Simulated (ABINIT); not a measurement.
The system is SiOs.

```
Os Si
1.0
     2.93779    0.00000    0.00000
     0.00000    2.93779    0.00000
     0.00000    0.00000    2.93779
Os Si
1 1
Direct
  0.00000 0.00000 0.00000
  0.50000 0.50000 0.50000
```

The cell comes from a database or a generator and needn't be the stable form of this composition.

| Property | Result |
| --- | --- |
| Program | ABINIT 10.8.3 (patched build) |
| Task | single point |
| Functional | PBE |
| Potentials or basis | JTH PAW PBE v2.0 |
| Cutoff | 408 eV |
| k mesh | 9 × 9 × 9 |
| Occupations | fermi-dirac, width 0.05 eV |
| Spin | no spin polarisation |

On this cell: pressure 6.6 GPa; largest force zero by symmetry; band gap on the k mesh none (metal or under the smearing width).

The same run follows on a disturbed copy (atoms moved at random, drawn with an rms of 0.05 Å):

```xyz
2
Lattice="2.9378 0.0000 0.0000 0.0000 2.9378 0.0000 0.0000 0.0000 2.9378" Properties=species:S:1:pos:R:3 pbc="T T T"
Os    0.0103   -0.0349    0.0707
Si    1.4818    1.4317    1.4647
```

Question: What changes?

Answer: The energy (extrapolated to zero smearing) moves by +8.1 meV/atom; pressure 7.2 GPa; largest force 0.438 eV/Å; band gap on the k mesh none (metal or under the smearing width).

Forces in eV/Å, atoms in the order of the input:
```
Os   0.015 -0.014 -0.437
Si  -0.015  0.014  0.437
```

Stress tensor (GPa, compression positive):
```
 7.35  0.00 -0.06
 0.00  7.34  0.05
-0.06  0.05  7.00
```

Cost: of two timed runs behind this (PBE single point; inputs of 2 atoms), the shorter took 18 s of wall time and the longer 75 s, on one thread of Intel Xeon. Launch command: `abinit run.abi > log 2>&1`. The hosts were shared with other jobs, which can slow a run.
